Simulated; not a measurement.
Level of theory: DFT PBE, scalar-relativistic, plane waves, PAW. All cells share a 420 eV cutoff and Γ-centred k meshes spaced at most about 0.3 Å⁻¹ (about 0.25 or finer for metals, 2π included). No spin polarisation.

Each guess is relaxed in cell and atoms at zero pressure, on a coarse mesh first where it starts far from rest and then on a converged one. The steps can't lower the symmetry of the start, but it can rise. Energies are static (0 K, no zero-point motion).

Two unrelaxed guesses for Lu2Se3:

A.

```xyz
5
Lattice="4.9204 0.0000 0.0000 -2.4602 4.2612 0.0000 0.0000 0.0000 7.0022" Properties=species:S:1:pos:R:3 pbc="T T T"
Lu    0.0000    2.8408    0.6953
Lu    2.4603    1.4204    6.3069
Se    2.4602    0.0000    3.5011
Se   -1.2301    2.1306    3.5011
Se    1.2301    2.1306    3.5011
```

B.

```xyz
5
Lattice="4.9351 0.0000 0.0000 -2.4676 4.2740 0.0000 0.0000 0.0000 7.5861" Properties=species:S:1:pos:R:3 pbc="T T T"
Lu    0.0000    2.8493    0.0000
Lu    2.4676    1.4246    0.0000
Se    2.4676    0.0000    3.7930
Se   -1.2338    2.1370    3.7930
Se    1.2338    2.1370    3.7930
```

**Question.** Which guess leads to the lower structure, and by how much?

**Answer.** Both fall into one structure. A: P-3m1 at 29.4 Å³/atom → P6/mmm at 34.4 Å³/atom; B: P6/mmm at 32.0 Å³/atom → P6/mmm at 34.4 Å³/atom. Conventional cell: a = 7.367 Å, c = 3.662 Å. Lu is surrounded by 6 Se at 2.81 Å; around Se lie 4 Lu at 2.81 Å and 6 Se at 3.66–3.68 Å.

```yaml
crystal:
  lattice:
    - [7.36672, 0.00000, 0.00000]
    - [-3.68336, 6.37977, 0.00000]
    - [0.00000, 0.00000, 3.66208]
  atoms:
    - { symbol: Lu, position: [0.33333, 0.66667, 0.00000] }
    - { symbol: Lu, position: [0.66667, 0.33333, 0.00000] }
    - { symbol: Se, position: [0.50000, 0.00000, 0.50000] }
    - { symbol: Se, position: [0.00000, 0.50000, 0.50000] }
    - { symbol: Se, position: [0.50000, 0.50000, 0.50000] }
```

Ends held by symmetry can be saddle points. This end isn't the lowest form computed: that has space group Fddd (No. 70), is reached from a Materials Project cell and lies 201 meV/atom below it. Some structure types and database cells were kept out of the candidates from the start, so a known form may be missing.
